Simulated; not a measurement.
Computed properties of CaFe2P2

```yaml
crystal:
  lattice:
    - [-1.92750, 1.92750, 4.99250]
    - [1.92750, -1.92750, 4.99250]
    - [1.92750, 1.92750, -4.99250]
  atoms:
    - { symbol: Ca, position: [0.00000, 0.00000, 0.00000] }
    - { symbol: Fe, position: [0.75000, 0.25000, 0.50000] }
    - { symbol: Fe, position: [0.25000, 0.75000, 0.50000] }
    - { symbol: P, position: [0.36430, 0.36430, 0.00000] }
    - { symbol: P, position: [0.63570, 0.63570, 0.00000] }
```

Atoms are numbered in the order listed.

The cell comes from COD entry 7221157, which wasn't checked; take it as a given geometry.

Levels of theory: DFT, PBE, all-electron LAPW, scalar-relativistic; DFT, PBE, PAW with the program's default frozen-core files, scalar-relativistic.

For LAPW: a Γ-centred 9×9×11 k mesh, Fermi–Dirac smearing of 0.05 eV, basis error target 1 meV/atom, spin-polarised from start moments Fe2 3, Fe3 3 μB (the moments died away, and the run ended non-magnetic); this mesh doesn't keep the crystal's whole symmetry, which leaves small spurious terms. PAW takes a cutoff of 420 eV at this cell. The runs share mesh, smearing and spin set-up. Values come from LAPW unless marked.

* Pressure at this cell: -4.92 GPa
* Volume per atom: 14.84 Å³

Q: Predict this quantity. Bader charges (from the PAW run).

A: Ca1 +1.35, Fe2 +0.16, P4 -0.83 e.

Q: Give the computed value. Density of states at the Fermi level (0.2 eV bin).

A: 2.23 states/eV per cell.

Q: Stress xx, yy, zz (compression positive): what does the calculation give?

A: -4.75, -4.75, -5.27 GPa.

Q: Largest force: what does the calculation give?

A: 0.855 eV/Å on P4.

Q: Predict this quantity. Löwdin charges (with 1.02 e of the cell spilling out of the atomic basis, so their sizes and signs hang on that basis).

A: Ca1 1.54, Fe2 0.27, P4 -0.53 e.

Q: Predict this quantity. Band gap.

A: none: bands cross the Fermi level, a metal.

Cost: of two timed runs behind this (inputs of 5 atoms), the shorter needed 64 s of wall time and the longer 4.6 min, on 2 threads (processor not recorded). The program was a development build.
